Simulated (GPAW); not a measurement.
# MnS (Fm-3m) in GPAW: further runs

The runs below take MnS through relaxation of cell and atoms, with BLYP+D3(BJ), BLYP+D4.

All numbers are computed with GPAW 26.7.0; they aren't measurements. Logs are shortened: lines on timing, memory, paths and dates and some standing lists are left out, and cuts for length are marked. The log counts tension as positive stress, the text compression.

**1. The structure**

The structure is cubic, space group Fm-3m (No. 225). Conventional cell: a = 5.209 Å, b = 5.209 Å, c = 5.209 Å, α = 90.00°, β = 90.00°, γ = 90.00°. Mn (site symmetry m-3m) is surrounded by 6 S at 2.60 Å. S (site symmetry m-3m) is surrounded by 6 Mn at 2.60 Å.

**2. Relaxation of cell and atoms, BLYP+D3(BJ), collinear spin, ferromagnetic start**

run.py reads:

```python
from ase import Atoms
from ase.calculators.mixing import SumCalculator
from ase.filters import FrechetCellFilter
from ase.io import write
from ase.optimize import LBFGS
from dftd3.ase import DFTD3
from gpaw import GPAW, PW, setup_paths

setup_paths.insert(0, '.')

atoms = Atoms(['Mn', 'S'],
              cell=[[0.0, 2.6045, 2.6045],
                    [2.6045, 0.0, 2.6045],
                    [2.6045, 2.6045, 0.0]],
              scaled_positions=[[0.0, 0.0, 0.0],
                                [0.5, 0.5, 0.5]],
              pbc=True)
atoms.set_initial_magnetic_moments([4.0, 0.0])

calc = GPAW(mode=PW(600),
            xc='BLYP',
            kpts={'size': (9, 9, 9), 'gamma': True},
            occupations={'name': 'fermi-dirac', 'width': 0.05},
            nbands=21,
            convergence={'density': 1e-05, 'forces': 0.0001},
            eigensolver='davidson',
            maxiter=150,
            txt='gpaw.txt')
atoms.calc = SumCalculator([calc, DFTD3(method='blyp', damping='d3bj')])
opt = LBFGS(FrechetCellFilter(atoms), trajectory='relax.traj', logfile='-')
done = opt.run(fmax=0.05, steps=40)
calc.write('gs.gpw')
write('result.traj', atoms)
print('Converged:', done)
print('Cell:', atoms.cell.cellpar().round(4))
print('Volume:', round(atoms.get_volume(), 4))
print(atoms.get_scaled_positions().round(5))
```

Potentials or basis: PAW data sets generated in the run's folder for this functional, pw.

The run is started by

```bash
$ gpaw-setup -f BLYP Mn S
$ OMP_NUM_THREADS=1 python run.py
```

gpaw.txt:

```text
__  _  _
 | _ |_)|_||  |
 |__||  | ||/\| - 26.7.0

Input parameters:
  mode=PW(ecut=600.0),
  convergence={'density': 1e-05, 'forces': 0.0001},
  eigensolver=Davidson(niter=2),
  kpts=MonkhorstPack(size=(9, 9, 9), gamma=True),
  maxiter=150,
  nbands=21,
  occupations=Occupations(name='fermi-dirac', width=0.05),
  xc=XC(name='BLYP')

Diagonalizing LCAO Hamiltonian
Converting LCAO to pw mode

               S

       Mn

Atoms  # Å, Bohr magnetons
|   | symbol |        x |        y |        z |    initial magnetic moments |
|---|--------|----------|----------|----------|-----------------------------|
| 0 |     Mn | 0.000000 | 0.000000 | 0.000000 | ( 0.0000,  0.0000,  4.0000) |
| 1 |      S | 2.604500 | 2.604500 | 2.604500 | ( 0.0000,  0.0000,  0.0000) |
[... 194 lines left out ...]
SCF iterations
|iter     | |      energy | eigst |  dens |force |  magmom |
|---------|-|-------------|-------|-------|------|---------|
|iter:   1| |  -13.084129 | +0.03 |       |      |  +4.0041|
|iter:   2| |  -13.081211 | -1.03 | -1.10 |      |  +4.0274|
|iter:   3| |  -13.088305c| -1.60 | -1.13 |      |  +4.3850|
|iter:   4| |  -13.099804 | -2.28 | -1.65 |      |  +4.4080|
|iter:   5| |  -13.042603 | -2.82 | -1.59 |      |  +4.4563|
|iter:   6| |  -13.047833 | -3.37 | -2.05 |      |  +4.5914|
|iter:   7| |  -13.047884c| -4.96 | -2.73 |      |  +4.6038|
|iter:   8| |  -13.047945c| -5.31 | -3.02 |      |  +4.6174|
|iter:   9| |  -13.047941c| -6.58 | -3.91 |      |  +4.6181|
|iter:  10| |  -13.047942c| -8.09c| -4.41 |      |  +4.6182|
|iter:  11| |  -13.047942c| -8.75c| -4.91 |      |  +4.6182|
|iter:  12| |  -13.047942c|-10.00c| -5.81c|      |  +4.6182|
|iter:  13| |  -13.047942c|-10.68c| -6.21c|-24.35c|  +4.6182|
[... 53 lines left out ...]
Stress tensor  # eV/Ang^3
|         x |         y |         z |
|-----------|-----------|-----------|
| -0.007382 |  0.000000 |  0.000000 |
|  0.000000 | -0.007382 |  0.000000 |
|  0.000000 |  0.000000 | -0.007382 |

Forces  # eV/Ang
|       x |       y |        z |
|---------|---------|----------|
| 0.00000 | 0.00000 |  0.00000 |  # Mn   0
| 0.00000 | 0.00000 | -0.00000 |  # S    1

Interpolating wave functions to new cell

               S
[... 286 lines left out ...]
       Mn

Atoms  # Å, Bohr magnetons
|   | symbol |        x |        y |         z |    initial magnetic moments |
|---|--------|----------|----------|-----------|-----------------------------|
| 0 |     Mn | 0.000000 | 0.000000 | -0.000000 | ( 0.0000,  0.0000,  4.0461) |
| 1 |      S | 2.451998 | 2.451998 |  2.451998 | ( 0.0000,  0.0000,  0.1180) |

Unit cell  # Å
| periodic |        x |        y |         z |  lengths |    angles |
|----------|----------|----------|-----------|----------|-----------|
|      yes | 0.000000 | 2.451998 |  2.451998 | 3.467648 | 60.000000 |
|      yes | 2.451998 | 0.000000 |  2.451998 | 3.467648 | 60.000000 |
|      yes | 2.451998 | 2.451998 | -0.000000 | 3.467648 | 60.000000 |
[... 271 lines left out ...]
       Mn

Atoms  # Å, Bohr magnetons
|   | symbol |        x |        y |         z |    initial magnetic moments |
|---|--------|----------|----------|-----------|-----------------------------|
| 0 |     Mn | 0.000000 | 0.000000 | -0.000000 | ( 0.0000,  0.0000,  3.5574) |
| 1 |      S | 2.503987 | 2.503987 |  2.503987 | ( 0.0000,  0.0000,  0.0755) |

Unit cell  # Å
[... 2190 lines left out ...]
|iter:  11| |  -12.720112c| -9.94c| -5.55c|-24.91c|  +3.7659|

Converged in 11 steps
Energy contributions relative to reference atoms: (reference = -42385.203710)

Energy contributions:
  Kinetic:          25.387271
  Coulomb:         -20.483287
  Zero:              0.164629
  External:          0.000000
  Xc:              -17.782953
  Entropy:          -0.011545
  Spinorbit:         0.000000
  ----------------------------
  Free energy:     -12.725885
  Extrapolated:    -12.720112
[... 321 lines left out ...]
Stress tensor  # eV/Ang^3
|         x |         y |         z |
|-----------|-----------|-----------|
| -0.116458 | -0.000000 | -0.000000 |
| -0.000000 | -0.116458 |  0.000000 |
| -0.000000 |  0.000000 | -0.116458 |

Forces  # eV/Ang
|        x |       y |        z |
|----------|---------|----------|
| -0.00000 | 0.00000 | -0.00000 |  # Mn   0
| -0.00000 | 0.00000 | -0.00000 |  # S    1

Interpolating wave functions to new cell

               S

       Mn

Atoms  # Å, Bohr magnetons
|   | symbol |        x |        y |        z |    initial magnetic moments |
|---|--------|----------|----------|----------|-----------------------------|
| 0 |     Mn | 0.000000 | 0.000000 | 0.000000 | ( 0.0000,  0.0000,  3.3702) |
| 1 |      S | 2.534624 | 2.534624 | 2.534624 | ( 0.0000,  0.0000,  0.0737) |

Unit cell  # Å
| periodic |         x |        y |        z |  lengths |    angles |
|----------|-----------|----------|----------|----------|-----------|
|      yes | -0.000000 | 2.534624 | 2.534624 | 3.584500 | 60.000000 |
|      yes |  2.534624 | 0.000000 | 2.534624 | 3.584500 | 60.000000 |
|      yes |  2.534624 | 2.534624 | 0.000000 | 3.584500 | 60.000000 |

Number of symmetries: 48
Symmetry operations  # r_c * U_cc + t_c -> r_c
|    | kind |            matrix            |
|----|------|------------------------------|
|  0 |  σ   |  1, 0, 0,  1, 0,-1,  1,-1, 0 |
|  1 |  C2  |  1, 0, 0,  1,-1, 0,  1, 0,-1 |
|  2 |  E   |  1, 0, 0,  0, 1, 0,  0, 0, 1 |
|  3 |  σ   |  1, 0, 0,  0, 0, 1,  0, 1, 0 |
|  4 |  C4  |  1, 0,-1,  1, 0, 0,  1,-1, 0 |
|  5 |  S6  |  1, 0,-1,  1,-1, 0,  1, 0, 0 |
|  6 |  σ   |  1, 0,-1,  0, 1,-1,  0, 0,-1 |
|  7 |  C3  |  1, 0,-1,  0, 0,-1,  0, 1,-1 |
|  8 |  S6  |  1,-1, 0,  1, 0, 0,  1, 0,-1 |
[... 524 lines left out ...]
Stress tensor  # eV/Ang^3
|         x |         y |         z |
|-----------|-----------|-----------|
| -0.051551 |  0.000000 | -0.000000 |
|  0.000000 | -0.051551 | -0.000000 |
| -0.000000 | -0.000000 | -0.051551 |

Forces  # eV/Ang
|        x |        y |       z |
|----------|----------|---------|
| -0.00000 | -0.00000 | 0.00000 |  # Mn   0
|  0.00000 | -0.00000 | 0.00000 |  # S    1

Interpolating wave functions to new cell

               S
[... 92 lines left out ...]
Plane wave coefficients: 1073
Cutoff: 600.0 eV

Spin-components: 2 (collinear spins)
Bands:           21
Projectors:   
[... cut ...]
|  8 |  S6  |  1,-1, 0,  1, 0, 0,  1, 0,-1 |
|  9 |  C4  |  1,-1, 0,  1, 0,-1,  1, 0, 0 |
| 10 |  C3  |  1,-1, 0,  0,-1, 1,  0,-1, 0 |
| 11 |  σ   |  1,-1, 0,  0,-1, 0,  0,-1, 1 |
| 12 |  σ   |  0, 1, 0,  1, 0, 0,  0, 0, 1 |
| 13 |  C4  |  0, 1, 0,  0, 1,-1, -1, 1, 0 |
| 14 |  C3  |  0, 1, 0,  0, 0, 1,  1, 0, 0 |
| 15 |  S6  |  0, 1, 0, -1, 1, 0,  0, 1,-1 |
| 16 |  C2  |  0, 1,-1,  1, 0,-1,  0, 0,-1 |
| 17 |  σ   |  0, 1,-1,  0, 1, 0, -1, 1, 0 |
| 18 |  S4  |  0, 1,-1,  0, 0,-1,  1, 0,-1 |
| 19 |  C4  |  0, 1,-1, -1, 1, 0,  0, 1, 0 |
| 20 |  C3  |  0, 0, 1,  1, 0, 0,  0, 1, 0 |
| 21 |  σ   |  0, 0, 1,  0, 1, 0,  1, 0, 0 |
| 22 |  S6  |  0, 0, 1,  0,-1, 1, -1, 0, 1 |
| 23 |  C4  |  0, 0, 1, -1, 0, 1,  0,-1, 1 |
| 24 |  S4  |  0, 0,-1,  1, 0,-1,  0, 1,-1 |
[... 1357 lines left out ...]
Forces  # eV/Ang
|        x |        y |        z |
|----------|----------|----------|
| -0.00000 |  0.00000 | -0.00000 |  # Mn   0
| -0.00000 | -0.00000 |  0.00000 |  # S    1

# Writing to gs.gpw (mode='')
```

stdout:

```text
Step          Energy          fmax
LBFGS:    0      -14.869134        0.791059
LBFGS:    1      -14.893939        0.716979
LBFGS:    2      -14.340405        0.446297
LBFGS:    3      -14.954218        8.472698
LBFGS:    4      -14.337074        0.478837
LBFGS:    5      -14.332966        0.515319
LBFGS:    6      -14.380592        3.858714
LBFGS:    7      -14.322965        0.590896
LBFGS:    8      -14.307449        0.677756
LBFGS:    9      -14.964867        6.327056
LBFGS:   10      -14.291424        0.742762
LBFGS:   11      -14.270113        0.816009
LBFGS:   12      -14.967291        0.465386
LBFGS:   13      -14.364703        0.646728
LBFGS:   14      -14.986943        0.379527
LBFGS:   15      -14.973455        4.496492
LBFGS:   16      -14.987652        0.362206
LBFGS:   17      -14.988232        0.340906
LBFGS:   18      -14.922808       14.172136
LBFGS:   19      -14.988449        0.330944
LBFGS:   20      -14.988641        0.320290
LBFGS:   21      -14.979383        3.163677
LBFGS:   22      -14.989147        0.283397
LBFGS:   23      -14.989516        0.243016
LBFGS:   24      -14.989463        0.467269
LBFGS:   25      -14.990056        0.115488
LBFGS:   26      -14.990137        0.044480
Converged: True
Cell: [ 3.5503  3.5503  3.5503 60.     60.     60.    ]
Volume: 31.6438
[[0.  0.  1. ]
 [0.5 0.5 0.5]]
```

Run time: 13 min. Hardware: 1 thread of Arm Neoverse V1, shared host; peak memory 0.5 GiB.

Results:

| Property | Result |
| --- | --- |
| Free energy | -14.9967 eV |
| Relaxed volume | 15.82 Å³/atom |
| Relaxed cell | a = 3.550 Å, b = 3.550 Å, c = 3.550 Å, α = 60.00°, β = 60.00°, γ = 60.00° |
| Space group after relaxing (to 0.05 Å) | Fm-3m (No. 225) |
| Energy gained by relaxing | 60.5 meV/atom |
| Ionic steps | 27 |
| Pressure after relaxing | -0.5 GPa |
| Band gap on the k mesh | none (metal or under the smearing width) |
| Net moment | 4.11 μB per cell |
| Site moments | Mn +3.73; S +0.08 μB |
| Dispersion energy per atom | -1.017 eV |

The path:
| step | energy change (eV) | largest force (eV/Å) | pressure (GPa) | volume (Å³) |
| --- | --- | --- | --- | --- |
| 1 | 0.0000 | 0.0000 | -7.17 | 35.33 |
| 2 | -0.0248 | 0.0000 | -6.61 | 34.74 |
| 3 | 0.5287 | 0.0000 | 4.85 | 29.48 |
| 4 | -0.0851 | 0.0000 | 86.46 | 31.40 |
| 5 | 0.5321 | 0.0000 | 5.22 | 29.38 |
| 6 | 0.5362 | 0.0000 | 5.64 | 29.26 |
| 7 | 0.4885 | 0.0000 | 39.94 | 30.96 |
| 8 | 0.5462 | 0.0000 | 6.53 | 29.01 |
| 9 | 0.5617 | 0.0000 | 7.57 | 28.67 |
| 10 | -0.0957 | 0.0000 | 64.52 | 31.42 |
| 11 | 0.5777 | 0.0000 | 8.39 | 28.36 |
| 12 | 0.5990 | 0.0000 | 9.35 | 27.98 |
| 13 | -0.0982 | 0.0000 | -4.58 | 32.57 |
| 14 | 0.5044 | 0.0000 | 6.72 | 30.82 |
| 15 | -0.1178 | 0.0000 | -3.82 | 31.82 |
| 16 | -0.1043 | 0.0000 | 45.82 | 31.45 |
| 17 | -0.1185 | 0.0000 | -3.65 | 31.79 |
| 18 | -0.1191 | 0.0000 | -3.44 | 31.77 |
| 19 | -0.0537 | 0.0000 | 144.83 | 31.36 |
| 20 | -0.1193 | 0.0000 | -3.34 | 31.76 |
| 21 | -0.1195 | 0.0000 | -3.23 | 31.75 |
| 22 | -0.1102 | 0.0000 | 32.21 | 31.47 |
| 23 | -0.1200 | 0.0000 | -2.86 | 31.72 |
| 24 | -0.1204 | 0.0000 | -2.46 | 31.70 |
| 25 | -0.1203 | 0.0000 | 4.74 | 31.58 |
| 26 | -0.1209 | 0.0000 | -1.17 | 31.66 |
| 27 | -0.1210 | 0.0000 | -0.45 | 31.64 |

Final structure:
```cif
data_structure
_symmetry_space_group_name_H-M 'P 1'
_symmetry_Int_Tables_number 1
_cell_length_a 3.5503
_cell_length_b 3.5503
_cell_length_c 3.5503
_cell_angle_alpha 60.000
_cell_angle_beta 60.000
_cell_angle_gamma 60.000
_cell_volume 31.64
loop_
_atom_site_label
_atom_site_type_symbol
_atom_site_fract_x
_atom_site_fract_y
_atom_site_fract_z
_atom_site_occupancy
Mn1 Mn 0.00000 0.00000 0.00000 1
S1 S 0.50000 0.50000 0.50000 1
```

Levels at points of the mesh, in eV from the Fermi level:
Spin up:
| k point | band 11 | band 12 | band 13 | band 14 | band 15 | band 16 |
| --- | --- | --- | --- | --- | --- | --- |
| (0.00, 0.00, 0.00) | -2.11 | -2.11 | -2.11 | 2.75 | 9.03 | 9.03 |
Spin down:
```csv
k point,band 7,band 8,band 9,band 10,band 11,band 12
"(0.00, 0.00, 0.00)",-1.97,-1.97,-0.22,-0.22,-0.22,-0.15
```

Caveat: each step starts from the last one's moments, so a moment once lost doesn't come back; the real-space grid changes only in steps as the cell moves; the volume moved by -10 % from the deposited cell, more than functionals usually miss; a cell with one magnetic atom can't hold antiferromagnetic order, which such compounds often take; semilocal functionals often make such compounds metallic where correlation or magnetic order opens a gap, which also shifts bond lengths; pairwise dispersion overbinds metals, which lowers pressure and volume.

**3. Relaxation of cell and atoms, BLYP+D4, collinear spin, ferromagnetic start**

run.py reads:

```python
from ase.calculators.mixing import SumCalculator
from ase.filters import FrechetCellFilter
from ase.io import read, write
from ase.optimize import LBFGS
from dftd4.ase import DFTD4
from gpaw import GPAW, PW, setup_paths

setup_paths.insert(0, '.')

atoms = read('MnS.xyz')
atoms.set_initial_magnetic_moments([4.0, 0.0])

calc = GPAW(mode=PW(600),
            xc='BLYP',
            kpts={'size': (9, 9, 9), 'gamma': True},
            occupations={'name': 'fermi-dirac', 'width': 0.05},
            nbands=21,
            convergence={'density': 1e-05, 'forces': 0.0001},
            eigensolver='davidson',
            maxiter=150,
            txt='gpaw.txt')
atoms.calc = SumCalculator([calc, DFTD4(method='blyp')])
opt = LBFGS(FrechetCellFilter(atoms), trajectory='relax.traj', logfile='-')
done = opt.run(fmax=0.02, steps=60)
calc.write('gs.gpw')
write('result.traj', atoms)
print('Converged:', done)
print('Cell:', atoms.cell.cellpar().round(4))
print('Volume:', round(atoms.get_volume(), 4))
print(atoms.get_scaled_positions().round(5))
```

MnS.xyz reads:

```xyz
2
Lattice="0.0000000000 2.6045000000 2.6045000000 2.6045000000 0.0000000000 2.6045000000 2.6045000000 2.6045000000 0.0000000000" Properties=species:S:1:pos:R:3 pbc="T T T"
Mn     0.0000000000      0.0000000000      0.0000000000
S      2.6045000000      2.6045000000      2.6045000000
```

Potentials or basis: PAW data sets generated in the run's folder for this functional, pw.

The run is started by

```bash
$ gpaw-setup -f BLYP Mn S
$ OMP_NUM_THREADS=1 python run.py
```

Run time: 4.9 min. Hardware: 1 thread of Arm Neoverse V1, shared host; peak memory 0.36 GiB.

Results (log left out):

```yaml
Free_energy: -14.6847 eV
Relaxed_volume: 15.32 Å³/atom
Relaxed_cell: a = 3.512 Å, b = 3.512 Å, c = 3.512 Å, α = 60.00°, β = 60.00°, γ = 60.00°
Space_group_after_relaxing_to_0.05_Å: Fm-3m (No. 225)
Energy_gained_by_relaxing: 44.2 meV/atom
Ionic_steps: 5
Pressure_after_relaxing: -0.1 GPa
Band_gap_on_the_k_mesh: none (metal or under the smearing width)
Net_moment: 3.98 μB per cell
Site_moments: Mn +3.62; S +0.07 μB
Dispersion_energy_per_atom: -0.885 eV
```

The path:
| step | energy change (eV) | largest force (eV/Å) | pressure (GPa) | volume (Å³) |
| --- | --- | --- | --- | --- |
| 1 | 0.0000 | 0.0000 | -5.54 | 35.33 |
| 2 | -0.0146 | 0.0000 | -5.06 | 34.88 |
| 3 | -0.0872 | 0.0000 | -0.80 | 30.94 |
| 4 | -0.0880 | 0.0000 | 0.78 | 30.34 |
| 5 | -0.0884 | 0.0000 | -0.07 | 30.63 |

Final structure:
```xyz
2
Lattice="0.0000 2.4834 2.4834 2.4834 0.0000 2.4834 2.4834 2.4834 0.0000" Properties=species:S:1:pos:R:3 pbc="T T T"
Mn    0.0000    0.0000    0.0000
S     2.4834    2.4834    2.4834
```

Levels at points of the mesh, in eV from the Fermi level:
Spin up:
| k point | band 11 | band 12 | band 13 | band 14 | band 15 | band 16 |
| --- | --- | --- | --- | --- | --- | --- |
| (0.00, 0.00, 0.00) | -2.12 | -2.12 | -2.12 | 3.07 | 9.13 | 9.13 |
Spin down:
```csv
k point,band 5,band 6,band 7,band 8,band 9,band 10,band 11,band 12
"(0.00, 0.00, 0.00)",-15.41,-1.99,-1.99,-1.99,-0.31,-0.31,-0.31,-0.23
```

Caveat: each step starts from the last one's moments, so a moment once lost doesn't come back; the real-space grid changes only in steps as the cell moves; the volume moved by -13 % from the deposited cell, more than functionals usually miss; a cell with one magnetic atom can't hold antiferromagnetic order, which such compounds often take; semilocal functionals often make such compounds metallic where correlation or magnetic order opens a gap, which also shifts bond lengths; pairwise dispersion overbinds metals, which lowers pressure and volume. With open d or f shells a metallic result of BLYP can be an artefact of self-interaction; +U or a hybrid may open a gap.
